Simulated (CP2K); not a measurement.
**Sn2Pt under changes of volume**

One of the cells (22.102 Å³/atom); the others are scaled copies at fixed shape and fractional positions:

```
Pt Sn
1.0
     4.54316    0.00000    0.00000
     2.27158    3.93449    0.00000
     2.27158    1.31150    3.70948
Pt Sn
1 2
Direct
  0.00000 0.00000 0.00000
  0.75000 0.75000 0.75000
  0.25000 0.25000 0.25000
```

```yaml
Program: CP2K 2026.2
Functional: PBEsol
Potentials_or_basis: POTENTIAL_UZH Pt GTH-PBE-q18, Sn GTH-PBE-q4; TZVP-MOLOPT-PBE-GTH basis
Density_cutoff: 6123 eV
k_mesh: 7 × 7 × 7
Occupations: fermi-dirac, width 0.05 eV
Spin: no spin polarisation
```

```csv
volume (Å³/atom),energy over the lowest point (meV/atom),pressure (GPa)
20.776,110.89,15.4
21.218,72.93,12.0
21.660,43.83,9.0
22.102,22.73,6.3
22.544,?,?
22.986,1.51,1.6
23.428,0.00,-0.4
```

**Question.** What does the run at 22.544 Å³/atom give?

**Answer.** Energy over the lowest point 8.85 meV/atom; pressure 3.8 GPa.

Worked out: A Birch-Murnaghan fit of order 3 (a polynomial in V^(-2/3)) to the other rows has its minimum at 23.33 Å³/atom with B0 = V·E''(V) = 104 GPa and B' = 4.4. It gives 8.87 meV/atom at 22.544 Å³/atom, against the run's 8.85, and -dE/dV = 3.8 GPa, against 3.8.

Energies are extrapolated to zero smearing.

Caveats: the potentials were made for another functional, which shifts forces and pressure; the basis of atomic orbitals isn't converged, which shifts pressures, moduli and gaps.

Cost: 7 timed runs behind this (PBEsol single point; inputs of 3 atoms) needed 38 to 45 s of wall time each (median 41 s), on one thread of Arm Neoverse V1. Launch command: `OMP_NUM_THREADS=1 cp2k.psmp -i sn2pt_eos.inp -o sn2pt_eos.out`. The hosts were shared with other jobs.
